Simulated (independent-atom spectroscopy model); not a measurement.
SiCCl₃F₃: electron backscattering and penetration

Material: SiCCl₃F₃, density 1.989 g/cm³ (from a cell in the Crystallography Open Database). Monte Carlo simulation with 6000 electron tracks, free-atom Dirac elastic cross sections and the Joy-Luo stopping power; no straggling, secondaries or channelling.

Beam tilt 0° from the normal.

```
beam (keV)  backscatter coefficient  mean exit energy / beam energy  depth holding 99 % of tracks (nm)  median deposition depth (nm)  radius holding 90 % of exits (nm)
         2                     0.19                            0.62                                 98                            35                                 55
         7                     0.16                            0.62                                740                           280                                430
        15                     0.16                            0.60                               2700                          1000                               1700
```

Run: 0.84 s of CPU time on 1 thread of Intel(R) Xeon(R) Processor @ 2.60GHz (shared host), peak memory 0.87 GiB.
